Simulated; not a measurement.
## What a change of settings does to a run on ZrRh

The cell is COD entry 1523579, as deposited and not checked against the literature; nothing was relaxed.

First run: DFT, PBE, all-electron LAPW, scalar-relativistic.

Command: `dft run input.yaml --threads 1 --pin off --max-ram 2048MiB --backend cpu --events-out ev --progress --plain --runs-dir out` The run took 20 s on 1 thread of Arm Neoverse V1, on a shared host, peak memory 0.37 GiB.

```yaml
crystal:
  lattice:
    - [3.295, 0.0, 0.0]
    - [0.0, 3.295, 0.0]
    - [0.0, 0.0, 3.295]
  atoms:
    - { symbol: Zr, position: [0.5, 0.5, 0.5] }
    - { symbol: Rh, position: [0.0, 0.0, 0.0] }
kpoints:
  mp_grid: { grid: [11, 11, 11] }
scf:
  occupations: { method: fermi_dirac, width: 0.05 }
hamiltonian:
  xc: pbe
  pseudopotentials:
    kind: all_electron
    lapw: { basis_error: 0.001 }
    nuclear_model: point
output:
  forces: true
  stress: true
  eigenvalues: true
```

Result: converged; pressure 0.10 GPa; 11 SCF iterations.

Spin polarisation is left out, and whether a magnetic state lies lower isn't shown here.

The input is then changed:

```diff
@@ -8,7 +8,8 @@
     - { symbol: Rh, position: [0.0, 0.0, 0.0] }
 kpoints:
-  mp_grid: { grid: [11, 11, 11] }
+  mp_grid: { grid: [7, 7, 7] }
 scf:
   occupations: { method: fermi_dirac, width: 0.05 }
+  mixing: { preconditioner: local_kerker }
 hamiltonian:
   xc: pbe
```

Question: What does the second run give?

Answer: It converged; energy at zero smearing +19.2 meV/atom from the first run; pressure 0.14 GPa; 10 SCF iterations.
